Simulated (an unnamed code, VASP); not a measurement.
One calculation of HgTe, two programs

```
Hg Te
1.0
     4.65544    0.00000    0.00000
    -2.32772    4.03173    0.00000
     0.00000    0.00000   10.42319
Hg Te
3 3
Direct
  0.68700 0.00299 0.33362
  0.98843 0.69060 0.66427
  0.30737 0.31724 0.00385
  0.51236 0.00080 0.83115
  0.00891 0.53338 0.16679
  0.48511 0.48381 0.49906
```

Change from the starting cell: atoms moved at random, drawn with an rms of 0.05 Å.

Alike in both runs: task single point; functional PBE; k mesh 7 × 7 × 3; occupations fermi-dirac, width 0.05 eV; no spin polarisation.

|  | VASP | unnamed code |
| --- | --- | --- |
| version | VASP 6.6.1 | unnamed code |
| potentials or method | VASP PAW PBE potentials, release 64 (Hg, Te) | unnamed-code PAW |
| plane-wave cutoff (eV) | 520 | 420 |
| valence electrons in the cell | 54 | 108 |

The unnamed code gave:

- gap on the k mesh at the Fermi level (eV): 0.71
- least direct gap on the mesh (eV): 0.83
- pressure (GPa): 0.8
- largest component of the traceless stress (GPa): 0.36
- rms of the force components (eV/Å): 0.217

Estimate VASP's values.

gap on the k mesh at the Fermi level (eV): 0.69; least direct gap on the mesh (eV): 0.82; pressure (GPa): 1.0; largest component of the traceless stress (GPa): 0.36; rms of the force components (eV/Å): 0.223.

Atom by atom the forces differ by 0.014 eV/Å (rms over components). The two sets of potentials don't hold the same shells in valence.

Caveats: spin-orbit coupling is left out, which moves the levels of the heavy elements; an odd mesh through Γ misses points on the zone boundary, where band edges often lie (VASP); odd divisions of the mesh miss points on the zone boundary, where band edges often lie, so the gap on the mesh can be too wide (unnamed code).

How long it took:

- unnamed code: 48 s of wall time on 2 threads of an Intel Xeon at 2.7 GHz, started by `dft run input.yaml --threads 2 --pin off --max-ram 5120MiB --backend cpu --events-out ev --progress --plain --runs-dir out`.

Each time is that of a single run on a shared host, so it is rough. A time includes anything else that the run computed. The unnamed code was a development build.
